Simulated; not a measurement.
## TiAs: equation of state with LDA

The system is TiAs.

```
CELL_PARAMETERS angstrom
3.68019 0.00000 0.00000
-1.84009 3.18714 0.00000
0.00000 0.00000 6.02367
ATOMIC_POSITIONS crystal
As 0.33333 0.66667 0.25000
As 0.66667 0.33333 0.75000
Ti 0.00000 0.00000 0.00000
Ti 0.00000 0.00000 0.50000
```

The cell is a database's computed one.

| Item | Value |
| --- | --- |
| Program | unnamed code |
| Task | equation of state |
| Functional | LDA |
| Potentials or basis | built-in PAW |
| Cutoff | 420 eV |
| Density cutoff | 1680 eV |
| k mesh | 8 × 8 × 5 |
| Occupations | fermi-dirac, width 0.05 eV |
| Spin | no spin polarisation |

The equilibrium volume is 16.71 Å³/atom, the bulk modulus at fixed shape and positions is 138 GPa and the pressure derivative of the bulk modulus is 4.3.

Energy against volume, from the lowest point:
| volume (Å³/atom) | energy (meV/atom) |
| --- | --- |
| 16.603 | 0.00 |
| 16.957 | 1.15 |
| 17.310 | 8.25 |
| 17.663 | 20.67 |
| 18.017 | 37.85 |
| 18.370 | 59.28 |
| 18.723 | 84.52 |

All runs of the series together: 70 s on 2 threads of Intel(R) Xeon(R) Processor @ 2.50GHz (Skylake/Cascade Lake), on a shared host.

Caveat: the cell was scaled at fixed shape and fractional positions, which overstates the stiffness of a crystal with free parameters, most of all of layers and chains.
